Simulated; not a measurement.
# VInO$_{4}$: reading a single point

```xyz
12
Lattice="2.8493 4.2169 0.0000 2.8493 -4.2169 0.0000 0.0000 0.0000 -6.5369" Properties=species:S:1:pos:R:3 pbc="T T T"
In    0.0000    0.0000    0.0000
In    0.0000    0.0000   -3.2684
V     2.8493   -1.1664   -4.9027
V     2.8493    1.1664   -1.6342
O     4.3127   -0.1425   -4.9027
O     1.3859    0.1425   -1.6342
O     4.3127    0.1425   -1.6342
O     1.3859   -0.1425   -4.9027
O     2.8493    2.1017   -0.2791
O     2.8493   -2.1017   -3.5476
O     2.8493   -2.1017   -6.2577
O     2.8493    2.1017   -2.9893
```

The numbers come from plane-wave PAW DFT: PBE, with U_eff = 5.93 eV on V d (atomic projectors), collinear spin, 420 eV, 4×4×3 (shifted by 0, 0, 0.5 steps) k points, fermi-dirac occupations (width 0.1 eV). Nothing was relaxed.

The state carries no moments; the state need not be the lowest.

Problem. Where is the largest force?

Solution. The largest is on V4 (and as large on other atoms): 0.92 eV/Å, components (0.00, -0.92, 0.00). It makes 125° with the line to a nearest neighbour, O9 at 1.65 Å.

Problem. What is the character of the valence top and the conduction bottom?

Solution. Within 0.7 eV of the edges, the states project mainly on O p (95 %) below the gap and on V d (66 %) and O p (22 %) above it.

Problem. Describe some of the short contacts.

Solution. V–O at 1.65 Å: least valence density 1.63 e/Å³ and ELF 0.38 there. In–O at 2.13 Å: least valence density 0.53 e/Å³ and ELF 0.15 there. These are pseudo-fields; inside the PAW spheres they differ from the all-electron ones.

Problem. What is the band gap?

Solution. The gap is 3.44 eV, indirect or between spins (the least direct gap found is 3.45 eV). A semilocal functional usually gives too small a gap.

Problem. Which element gives electrons and which takes them?

Solution. Bader charges in e: V +2.20, In +1.97, O -1.13 to -0.95. In the mean V gives up most and O takes most.

Origin: a database entry at a rescaled volume.

Timing: the run behind this (12 atoms in its input) needed 87 s of wall time on 2 threads (processor not recorded). The program was a development build.
